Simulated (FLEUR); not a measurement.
A run of FLEUR MaX-R8.1 (later development tree) is set up as follows.

File inp.xml:

```xml
<?xml version="1.0" encoding="UTF-8" standalone="no"?>
<fleurInput fleurInputVersion="0.39">
   <comment>
      AgI                                                                                                 
   </comment>
   <calculationSetup>
      <cutoffs Kmax="3.8" Gmax="11.8" GmaxXC="11.8" numbands="0"/>
      <scfLoop itmax="60" minDistance="0.00001" maxIterBroyd="15" imix="Anderson" alpha="0.05" precondParam="0.0" spinf="2.0" sdNocoIR="T"/>
      <coreElectrons ctail="T" frcor="F" kcrel="0" coretail_lmax="0"/>
      <xcFunctional name="pbe" relativisticCorrections="F"/>
      <magnetism jspins="1"/>
      <soc l_soc="F" theta="0.0" phi="0.0" spav="F"/>
      <expertModes spex="0" secvar="F"/>
      <geometryOptimization l_f="T" forcealpha="1.0" forcemix="BFGS" epsdisp="0.0005" epsforce="0.0002"/>
      <ldaU l_linMix="F" mixParam="0.05" spinf="1.0"/>
   </calculationSetup>
   <cell>
      <bzIntegration valenceElectrons="42.0" mode="hist" fermiSmearingEnergy="0.00183747">
         <kPointListSelection listName="default-1"/>
         <!-- k-points included here -->
         <xi:include xmlns:xi="http://www.w3.org/2001/XInclude" href="kpts.xml"> </xi:include>
      </bzIntegration>
      <!-- symmetry operations included here -->
      <xi:include xmlns:xi="http://www.w3.org/2001/XInclude" href="sym.xml"> </xi:include>
      <bulkLattice scale="1.0">
         <bravaisMatrix>
            <row-1>    0.0000000000000000     5.8288602313286990     5.8288602313286990</row-1>
            <row-2>    5.8288602313286990     0.0000000000000000     5.8288602313286990</row-2>
            <row-3>    5.8288602313286990     5.8288602313286990     0.0000000000000000</row-3>
         </bravaisMatrix>
      </bulkLattice>
   </cell>
   <atomSpecies>
      <species name="Iodine (I)" element="I" atomicNumber="53">
         <mtSphere radius="2.48" gridPoints="847" logIncrement="0.015"/>
         <atomicCutoffs lmax="10" lnonsphr="8"/>
         <electronConfig flipSpins="F">
            <coreConfig>(1s1/2) (2s1/2) (2p1/2) (2p3/2) (3s1/2) (3p1/2) (3p3/2) (4s1/2) (3d3/2) (3d5/2)</coreConfig>
            <valenceConfig>(4p1/2) (4p3/2) (5s1/2) (4d3/2) (4d5/2) (5p1/2) (5p3/2)</valenceConfig>
            <stateOccupation state="(5p1/2)" spinUp="0.833333" spinDown="0.833333"/>
            <stateOccupation state="(5p3/2)" spinUp="1.666667" spinDown="1.666667"/>
         </electronConfig>
         <energyParameters s="5" p="5" d="5" f="4"/>
         <lo type="SCLO" l="1" n="4" eDeriv="0"/>
         <lo type="SCLO" l="1" n="4" eDeriv="1"/>
         <lo type="SCLO" l="2" n="4" eDeriv="0"/>
         <lo type="SCLO" l="2" n="4" eDeriv="1"/>
         <lo type="SCLO" l="0" n="5" eDeriv="2"/>
         <lo type="SCLO" l="3" n="4" eDeriv="2"/>
      </species>
      <species name="Silver (Ag)" element="Ag" atomicNumber="47">
         <mtSphere radius="2.66" gridPoints="879" logIncrement="0.015"/>
         <atomicCutoffs lmax="11" lnonsphr="8"/>
         <electronConfig flipSpins="F">
            <coreConfig>(1s1/2) (2s1/2) (2p1/2) (2p3/2) (3s1/2) (3p1/2) (3p3/2) (3d3/2) (3d5/2)</coreConfig>
            <valenceConfig>(4s1/2) (4p1/2) (4p3/2) (5s1/2) (4d3/2) (4d5/2)</valenceConfig>
            <stateOccupation state="(5s1/2)" spinUp="0.500000" spinDown="0.500000"/>
         </electronConfig>
         <energyParameters s="5" p="5" d="4" f="4"/>
         <lo type="SCLO" l="0" n="4" eDeriv="0"/>
         <lo type="SCLO" l="1" n="4" eDeriv="0"/>
         <lo type="SCLO" l="1" n="4" eDeriv="1"/>
         <lo type="SCLO" l="2" n="4" eDeriv="2"/>
         <lo type="SCLO" l="3" n="4" eDeriv="2"/>
      </species>
   </atomSpecies>
   <atomGroups>
      <atomGroup species="Iodine (I)">
         <relPos label="                   1">1.000/2.000 1.000/2.000 1.000/2.000</relPos>
         <force calculate="T" relaxXYZ="TTT"/>
      </atomGroup>
      <atomGroup species="Silver (Ag)">
         <relPos label="                   2">.0000000000 .0000000000 .0000000000</relPos>
         <force calculate="T" relaxXYZ="TTT"/>
      </atomGroup>
   </atomGroups>
   <output dos="F" band="F" slice="F">
      <checks vchk="F" cdinf="F"/>
      <bandDOS minEnergy="-.5*Htr" maxEnergy="0.5*Htr" sigma="0.015" storeEVData="T"/>
      <vacuumDOS vacdos="F" integ="F" star="F" nstars="0" locx1="0.0" locy1="0.0" locx2="0.0" locy2="0.0" nstm="0" tworkf="0.0"/>
      <unfoldingBand unfoldBand="F" supercellX="1" supercellY="1" supercellZ="1"/>
      <plotting iplot="0" polar="F">
         <plot TwoD="T" vec1="  1.0  0.0  0.0" vec2="  0.0  1.0  0.0" vec3="  0.0  0.0  1.0" zero="  0.0  0.0  0.0" file="plot"/>
      </plotting>
      <chargeDensitySlicing numkpt="0" minEigenval="0.0" maxEigenval="0.0" nnne="0" pallst="F"/>
      <specialOutput eonly="F"/>
      <moessbauerParams electricFieldGradient="T" isomerShift="T" coreHyperfine="T" valenceHyperfine="T"/>
      <magneticCircularDichroism mcd="F" energyLo="-10.0" energyUp="0.0"/>
   </output>
  <!-- We include the file relax.xml here to enable relaxations (see documentation) -->
  <xi:include xmlns:xi="http://www.w3.org/2001/XInclude" href="relax.xml"> <xi:fallback/> </xi:include>
</fleurInput>
```

The input crystal.txt:

```
AgI
&input cartesian=F /
0.0000000000  3.0845000000  3.0845000000
3.0845000000  0.0000000000  3.0845000000
3.0845000000  3.0845000000  0.0000000000
1.8897261246
1.0 1.0 1.0

2
53 0.5000000000  0.5000000000  0.5000000000
47 0.0000000000  0.0000000000  0.0000000000

&kpt div1=8 div2=8 div3=8 gamma=T /
```

Potentials or basis: all-electron, FLAPW.

The run is started by

```bash
$ inpgen -f crystal.txt -profile fastHighL
$ # inp.xml edited to the form shown
$ fleur_MPI
```

Problem. Predict the band gap on the k mesh.

Solution. 0.73 eV, indirect (least direct gap 2.26 eV).

Core levels (eV from the Fermi level):
```
atom                                                                                                                                            levels
 1 I  1s1/2 -32956.6, 2s1/2 -5086.1, 2p1/2 -4771.6, 2p3/2 -4472.8, 3s1/2 -1022.6, 3p1/2 -892.6, 3p3/2 -836.3, 4s1/2 -175.3, 3d3/2 -607.4, 3d5/2 -595.5
2 Ag                 1s1/2 -25311.8, 2s1/2 -3722.4, 2p1/2 -3458.8, 2p3/2 -3283.5, 3s1/2 -679.1, 3p1/2 -574.3, 3p3/2 -543.3, 3d3/2 -357.8, 3d5/2 -351.6
```

Caveat: spin-orbit coupling is left out, which moves the levels of the heavy elements. PBE gaps usually lie below the measured ones, often by a third to a half.

Cost: the PBE single point behind this (2 atoms in its input) needed 68 s of wall time on one thread of Arm Neoverse V1. The command was `inpgen -f crystal.txt -profile fastHighL; fleur_MPI`. The host was shared with other jobs.
